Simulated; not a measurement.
## Cr: equation of state with r2SCAN

Cr:

```xyz
2
Lattice="1.1471 -2.4670 0.0000 1.1471 2.4670 0.0000 0.0000 0.0000 4.0643" Properties=species:S:1:pos:R:3 pbc="T T T"
Cr    1.1471   -1.8282    3.0482
Cr    1.1471    1.8282    1.0161
```

This isn't the form of Cr at room conditions, which is bcc.

```yaml
Program: an electronic-structure code
Task: equation of state
Functional: r2SCAN
Potentials_or_basis: all-electron LAPW, scalar-relativistic
Basis_error_allowed: 0.001 eV/atom
k_mesh: 13 × 13 × 7
Occupations: fermi-dirac, width 0.05 eV
Spin: collinear spin, ferromagnetic start
Starting_moments: "[3.0, 3.0] μB"
```

```json
{
  "Equilibrium volume": "11.60 Å³/atom",
  "Bulk modulus at fixed shape and positions": "256 GPa",
  "Pressure derivative of the bulk modulus": "4.1"
}
```

Energy against volume, from the lowest point:
```
volume (Å³/atom)  energy (meV/atom)
          10.811              47.59
          11.041              22.66
          11.271               7.11
          11.501               0.00
          11.731               0.52
          11.961               7.94
          12.191              21.59
```

All runs of the series together: 17 min on 2 threads of Arm Neoverse N1, with other jobs on the host.

Caveat: the cell was scaled at fixed shape and fractional positions, which overstates the stiffness of a crystal with free parameters, most of all of layers and chains; the starting moments weren't kept.
